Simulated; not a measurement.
**YAlCu (P-62m): the equilibrium volume**

At what volume is YAlCu (P-62m) free of pressure?

Program: an electronic-structure code. Level of theory: DFT PBE, scalar-relativistic, plane waves, PAW. These are calculated values, not measurements.

2 further runs of the same task are left out: 1 that didn't finish, 1 set aside as unsound or not needed. Runs told in other sessions of the task aren't counted.

**1. The structure to begin with**

Symmetry: P-62m, No. 189, hexagonal system. Conventional cell: a = 7.000 Å, b = 7.000 Å, c = 4.044 Å, α = 90.00°, β = 90.00°, γ = 120.00°. Y (site symmetry m2m) has 5 Cu at 2.91 to 2.92 Å and 6 Al at 3.18 to 3.24 Å in its first shell of neighbours. Around Al (site symmetry m2m) lie 4 Cu at 2.60 to 2.75 Å and 2 Al at 2.84 Å. Cu (site symmetry -6) is surrounded by 3 Al at 2.75 Å and 6 Y at 2.92 Å. Cu (site symmetry -62m) has 6 Al at 2.60 Å and 3 Y at 2.91 Å in its first shell of neighbours.

Coordinates:

```cif
data_structure
_symmetry_space_group_name_H-M 'P-62m'
_symmetry_Int_Tables_number 189
_cell_length_a 7.0002
_cell_length_b 7.0002
_cell_length_c 4.0444
_cell_angle_alpha 90.000
_cell_angle_beta 90.000
_cell_angle_gamma 120.000
_cell_volume 171.64
loop_
_atom_site_label
_atom_site_type_symbol
_atom_site_symmetry_multiplicity
_atom_site_Wyckoff_symbol
_atom_site_fract_x
_atom_site_fract_y
_atom_site_fract_z
_atom_site_occupancy
Y1 Y 3 f 0.00000 0.41603 0.00000 1
Al1 Al 3 g 0.00000 0.76610 0.50000 1
Cu1 Cu 2 d 0.33333 0.66667 0.50000 1
Cu2 Cu 1 a 0.00000 0.00000 0.00000 1
```

**2. The first run (PBE, 4×3×3 mesh)**

input.yaml

```yaml
crystal:
  lattice:
    - [4.0443893576, 0.0, 0.0]
    - [0.0, 6.062317889, 3.500207778]
    - [0.0, -6.062317889, 3.500207778]
  atoms:
    - { symbol: "Y", position: [0.0, 1.000006817, 0.4160407654] }
    - { symbol: "Y", position: [0.0, 0.5839693141, 0.5839693141] }
    - { symbol: "Y", position: [0.0, 0.4160407654, 1.000006817] }
    - { symbol: Al, position: [0.5, 6.8861e-06, 0.7661087436] }
    - { symbol: Al, position: [0.5, 0.2338918099, 0.2338918099] }
    - { symbol: Al, position: [0.5, 0.7661087436, 6.8861e-06] }
    - { symbol: Cu, position: [0.5, 0.3333301051, 0.6666623287] }
    - { symbol: Cu, position: [0.5, 0.6666623287, 0.3333301051] }
    - { symbol: Cu, position: [0.0, 0.9999975501, 0.9999975501] }
basis:
  ecutwfc: 420
kpoints:
  mp_grid: { grid: [4, 3, 3] }
hamiltonian:
  xc: pbe
scf:
  occupations: { method: gaussian, width: 0.1 }
output:
  forces: true
  stress: true
  eigenvalues: true
```

The run is started by

```console
> dft run input.yaml --threads 8 --pin off --max-ram 14336MiB --backend cpu --events-out ev --progress --plain --runs-dir out
```

The runs that follow: Full relaxation.

What does the calculation give? Wanted: volume; pressure; conventional cell; gap on the mesh.

The runs gave:

| quantity | value |
| --- | --- |
| volume | 19.250 Å³/atom |
| pressure | 0.00 GPa |
| conventional cell | a = 7.073 Å, b = 7.073 Å, c = 3.998 Å, α = 90.00°, β = 90.00°, γ = 120.00° |
| gap on the mesh | none (metal) |

In words: Over the 2 runs shown the cell moved from 19.07 to 19.25 Å³/atom, a change of +0.9 %, where the pressure is zero within 0.01 GPa.

Wall-clock times with 9 atoms in the input: PBE single point, 1.2 s; PBE cell relaxation, 33 s. They ran on 8 threads of Intel Xeon Platinum 8488C (Sapphire Rapids). Each time covers all that its run computed. The hosts were shared, so the times are rough. The program was a development build.
